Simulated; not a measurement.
Single points with PBE, PAW, spin-restricted, at the geometries given.

Task: Rank them by band gap on the k mesh, smallest first (a metal counts as zero).
A.
K4HgP2 (420 eV, 5×5×5 mesh on the cell that ran, as a rule the primitive one, fermi-dirac 0.0145 eV)
```cif
data_structure
_symmetry_space_group_name_H-M 'R-3m:H'
_symmetry_Int_Tables_number 166
_cell_length_a 5.6981
_cell_length_b 5.6981
_cell_length_c 27.1059
_cell_angle_alpha 90.000
_cell_angle_beta 90.000
_cell_angle_gamma 120.000
_cell_volume 762.17
loop_
_atom_site_label
_atom_site_type_symbol
_atom_site_symmetry_multiplicity
_atom_site_Wyckoff_symbol
_atom_site_fract_x
_atom_site_fract_y
_atom_site_fract_z
_atom_site_occupancy
K1 K 6 c 0.66667 0.33333 0.72243 1
Hg1 Hg 3 a 0.00000 0.00000 0.00000 1
P1 P 6 c 0.33333 0.66667 0.75497 1
K2 K 6 c 0.33333 0.66667 0.87467 1
```
B.
NaBiF6 (420 eV, 6×6×6 mesh on the cell that ran, as a rule the primitive one, fermi-dirac 0.1 eV)
Space group R-3:H (No. 148). a = 5.505 Å, b = 5.505 Å, c = 15.263 Å, α = 90.00°, β = 90.00°, γ = 120.00°
| atom | site | symmetry | x | y | z |
| --- | --- | --- | --- | --- | --- |
| Bi | 3a | -3. | 0.0000 | 0.0000 | 0.0000 |
| Na | 3b | -3. | 0.3333 | 0.6667 | 0.1667 |
| F | 18f | 1 | 0.3190 | 0.0540 | 0.0800 |
C.
InAg3 (420 eV, 8×8×8 mesh on the cell that ran, as a rule the primitive one, cold 0.0289 eV)
Space group Pm-3m (No. 221). a = 4.185 Å, b = 4.185 Å, c = 4.185 Å, α = 90.00°, β = 90.00°, γ = 90.00°
| atom | site | symmetry | x | y | z |
| --- | --- | --- | --- | --- | --- |
| Ag | 3c | 4/mm.m | 0.0000 | 0.5000 | 0.5000 |
| In | 1a | m-3m | 0.0000 | 0.0000 | 0.0000 |

Result: C (metal), A (0.99 eV), B (2.85 eV).

Origins: InAg3, a known structure type with other elements, at an estimated volume; NaBiF6, a database entry at a rescaled volume; K4HgP2, a database entry at a rescaled volume. Caveats for one or more cells: no spin-orbit coupling, which can shift this gap by tenths of an eV.

Timing: 3 timed runs behind this (inputs of 4 to 8 atoms) took 11 s to 1.7 min of wall time each, on one thread (processor not recorded). The program was a development build.
